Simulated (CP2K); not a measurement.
Here is a CP2K 2026.2 calculation.

The input cah2o2_scf.inp:

```
&GLOBAL
  PROJECT cah2o2_scf
  RUN_TYPE ENERGY_FORCE
  PRINT_LEVEL LOW
&END GLOBAL
&FORCE_EVAL
  METHOD QS
  STRESS_TENSOR ANALYTICAL
  &DFT
    BASIS_SET_FILE_NAME BASIS_MOLOPT_UZH
    POTENTIAL_FILE_NAME POTENTIAL_UZH
    &MGRID
      CUTOFF 600
      REL_CUTOFF 60
      NGRIDS 4
    &END MGRID
    &QS
      METHOD GPW
      EPS_DEFAULT 1.0E-10
    &END QS
    &KPOINTS
      SCHEME MONKHORST-PACK 9 9 6
      GAMMA_CENTERED T
      SYMMETRY T
      SYMMETRY_BACKEND SPGLIB
    &END KPOINTS
    &SCF
      SCF_GUESS ATOMIC
      EPS_SCF 1.0E-6
      MAX_SCF 100
      ADDED_MOS 16
      CHOLESKY OFF
      EPS_EIGVAL 1.0E-7
      &DIAGONALIZATION ON
        ALGORITHM STANDARD
      &END DIAGONALIZATION
      &MIXING ON
        METHOD BROYDEN_MIXING
        ALPHA 0.4
        BETA 1.5
        NBUFFER 8
      &END MIXING
      &SMEAR ON
        METHOD FERMI_DIRAC
        ELECTRONIC_TEMPERATURE [K] 580.226
      &END SMEAR
    &END SCF
    &XC
      &XC_FUNCTIONAL PBE
      &END XC_FUNCTIONAL
    &END XC
    &PRINT
      &KPOINTS ON
      &END KPOINTS
      &MULLIKEN ON
      &END MULLIKEN
      &MO ON
        ENERGIES T
        OCCUPATION_NUMBERS T
        &EACH
          QS_SCF 0
        &END EACH
        ADD_LAST NUMERIC
      &END MO
      &LOWDIN ON
      &END LOWDIN
      &HIRSHFELD ON
        SHAPE_FUNCTION DENSITY
      &END HIRSHFELD
      &E_DENSITY_CUBE ON
        STRIDE 2
      &END E_DENSITY_CUBE
      &V_HARTREE_CUBE ON
        STRIDE 2
      &END V_HARTREE_CUBE
      &ELF_CUBE ON
        STRIDE 2
      &END ELF_CUBE
    &END PRINT
  &END DFT
  &SUBSYS
    &CELL
      ABC 3.5890000000 3.5890000000 4.9110000000
      ALPHA_BETA_GAMMA 90.0000000000 90.0000000000 119.9999999999
      PERIODIC XYZ
    &END CELL
    &COORD
      SCALED
      Ca  -0.0076040000 -0.0188220000 -0.0125680000
      O   0.6618140000 0.3181170000 0.2375710000
      O   0.3323990000 0.6553250000 0.7699090000
      H   0.6575450000 0.3266260000 0.4222850000
      H   0.3257550000 0.6626840000 0.5679300000
    &END COORD
    &KIND Ca
      BASIS_SET TZVP-MOLOPT-PBE-GTH-q10
      POTENTIAL GTH-PBE-q10
    &END KIND
    &KIND O
      BASIS_SET TZVP-MOLOPT-PBE-GTH-q6
      POTENTIAL GTH-PBE-q6
    &END KIND
    &KIND H
      BASIS_SET TZVP-MOLOPT-PBE-GTH-q1
      POTENTIAL GTH-PBE-q1
    &END KIND
    &PRINT
      &ATOMIC_COORDINATES ON
      &END ATOMIC_COORDINATES
      &CELL ON
      &END CELL
    &END PRINT
  &END SUBSYS
  &PRINT
    &FORCES ON
    &END FORCES
    &STRESS_TENSOR ON
    &END STRESS_TENSOR
  &END PRINT
&END FORCE_EVAL
```

Potentials or basis: POTENTIAL_UZH Ca GTH-PBE-q10, O GTH-PBE-q6, H GTH-PBE-q1; TZVP-MOLOPT-PBE-GTH basis.

The run is started by

```console
$ OMP_NUM_THREADS=1 mpirun -n 3 cp2k.psmp -i cah2o2_scf.inp -o cah2o2_scf.out
```

Task: Estimate the band gap on the k mesh.

Result: 4.19 eV, direct.

Task: Predict the Mulliken charges.

Result: Ca +1.41; O -0.98, -1.01; H +0.27, +0.30 e.

Stress tensor (GPa, compression positive):
```
 2.58  0.09 -0.34
 0.09  2.20  0.60
-0.34  0.60  9.71
```

Caveat: an odd mesh through Γ misses points on the zone boundary, where band edges often lie; the basis of atomic orbitals isn't converged, which shifts pressures, moduli and gaps.

Cost: the PBE single point behind this (5 atoms in its input) took 1.7 min (wall time) on 3 MPI ranks of Arm Neoverse N1. The host was shared, so the time is rough.
